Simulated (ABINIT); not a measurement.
## SiC (Moissanite 3C): single point with PBEsol

**Measured values to compare with.**

From “Insight into the structural, elastic and electronic properties of a new orthorhombic 6O-SiC polytype”, 2020, pmc:7200658, for a bulk crystal of SiC: band gap 2.4 eV (indirect).

Crystal: SiC (Moissanite 3C).

```
CELL_PARAMETERS angstrom
0.00000 2.17900 2.17900
2.17900 0.00000 2.17900
2.17900 2.17900 0.00000
ATOMIC_POSITIONS crystal
Si 0.00000 0.00000 0.00000
C 0.75000 0.75000 0.75000
```

| Quantity | Value |
| --- | --- |
| Program | ABINIT 10.8.3 (patched build) |
| Task | single point |
| Functional | PBEsol |
| Potentials or basis | JTH PAW PBE v2.0 |
| Cutoff | 544 eV |
| k mesh | 8 × 8 × 8 |
| Occupations | fermi-dirac, width 0.05 eV |
| Spin | no spin polarisation |
| Fine-grid cutoff | 1088.46 eV |
| Exchange and correlation inside the PAW spheres | full angular mesh (pawxcdev 0, this build's default; the released program takes 1) |

- Pressure: -0.6 GPa
- Band gap on the k mesh: 1.24 eV, indirect (least direct gap 4.47 eV)
- Valence electrons inside the program's atomic spheres: Si 1.69; C 2.55

Levels at points of the mesh, in eV from the valence-band top:
| k point | band 2 | band 3 | band 4 | band 5 | band 6 | band 7 |
| --- | --- | --- | --- | --- | --- | --- |
| (0.00, 0.00, 0.00) | 0.00 | 0.00 | 0.00 | 6.14 | 7.21 | 7.21 |
| (0.50, 0.00, 0.00) | -8.62 | -1.07 | -1.07 | 5.36 | 7.16 | 7.16 |
| (0.50, 0.50, 0.00) | -7.86 | -3.23 | -3.23 | 1.24 | 4.20 | 14.02 |

It took 10 s on 1 thread of Arm Neoverse V1 (shared host), peak memory 0.12 GiB.

Against the measured gap of SiC, 2.4 eV (indirect; quoted in “Insight into the structural, elastic and electronic properties of a new orthorhombic 6O-SiC polytype”, 2020, pmc:7200658), the calculated 1.24 eV is off by -1.16 eV. The value is that of PBEsol on a finite k mesh, which can miss the band edges, without temperature or zero-point motion. Semilocal functionals fall short of measured gaps as a rule.

Caveat: the PAW data sets were made with another functional, which shifts forces and pressure a little.
